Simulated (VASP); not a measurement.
A run of VASP 6.6.1:

The input INCAR:

```
PREC = Accurate
ENCUT = 520
EDIFF = 1E-7
ISMEAR = 0
SIGMA = 0.026000000000000002
LREAL = F
LASPH = T
NELM = 60
ALGO = Normal
ISIF = 2
LWAVE = F
LCHARG = F
GGA = PE
```

The input KPOINTS:

```
regular mesh
0
Gamma
  7 7 7
```

The input POSCAR:

```
In2Au
1.0
    0.0000000000      3.2510000000      3.2510000000
    3.2510000000      0.0000000000      3.2510000000
    3.2510000000      3.2510000000      0.0000000000
Au In
1 2
Direct
    0.0000000000      0.0000000000      0.0000000000
    0.7500000000      0.7500000000      0.7500000000
    0.2500000000      0.2500000000      0.2500000000
```

Potentials or basis: VASP PAW PBE potentials, release 64 (Au, In_d).

Launch:

```bash
$ cat potpaw_PBE.64/Au/POTCAR potpaw_PBE.64/In_d/POTCAR > POTCAR
$ mpirun -np 1 vasp_std > vasp.out
```

Hardware: 1 thread of AMD EPYC 7R43 64-Core Processor (Zen 3) (shared host).

Problem. Estimate the wall time of this run.

Solution. Run time: 36 s on 1 thread of AMD EPYC 7R43 64-Core Processor (Zen 3) (shared host), peak memory 0.17 GiB. Counts: scf iterations 14, k points 20.
